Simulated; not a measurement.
**Stress against strain in MoP**

```yaml
crystal:
  lattice:
    - [3.22300, 0.00000, 0.00000]
    - [-1.61150, 2.79120, 0.00000]
    - [0.00000, 0.00000, 3.19100]
  atoms:
    - { symbol: Mo, position: [0.00000, 0.00000, 0.00000] }
    - { symbol: P, position: [0.33333, 0.66667, 0.50000] }
```

Atom numbers follow the list: Mo1, P2.

The geometry is COD entry 1539074, unchecked; take it as a test cell.

Spin polarisation is left out, and whether a magnetic state lies lower isn't shown here.

These are results of DFT, PBEsol, all-electron LAPW, scalar-relativistic, not measurements.

Settings: a Γ-centred 15×15×13 k mesh, Fermi–Dirac smearing of 0.08 eV, basis error target 0.25 meV/atom, no spin polarisation.

The strain is applied along the Cartesian axes of the cell as listed (the other components stay zero). Fractional coordinates are held (clamped ions).

σ is the change of stress from the unstrained cell, whose pressure is -3.60 GPa (positive in compression); in σ tension is positive, so slopes are stress–strain coefficients at that pressure. In a metal the k mesh adds noise.

Only quantities that a quadratic follows smoothly over the whole series are listed; rougher ones are left out.

```tsv
εzz	σzz (GPa)	σxx (GPa)
-0.0200	-10.35	-3.31
0.0000	0.00	0.00
0.0100	4.71	1.49
0.0200	9.14	2.88
```

Task: Fit the series and read off the stiffness at zero strain.

Result: Least-squares fits y = p0 + p1 x + p2 x² to the rows give σzz (GPa): p1 = 487, p2 = -1500; σxx (GPa): p1 = 155, p2 = -530. So C33 = 487 GPa and C13 = 155 GPa, for these axes.

Task: One run, at εzz = -0.0100, is withheld. Predict its row.

Result: The fits give -5.03, -1.60; the run gave -5.02, -1.60.

Timing: 5 timed runs behind this (inputs of 2 atoms) needed 31 to 80 s of wall time each (median 31 s), on one thread of Arm Neoverse V2 or Intel Xeon 6975P-C (Granite Rapids). Launch command: `dft run input.yaml --threads 1 --pin off --max-ram 3072MiB --backend cpu --events-out ev --progress --plain --runs-dir out`. The hosts were shared with other jobs. The program was a development build.
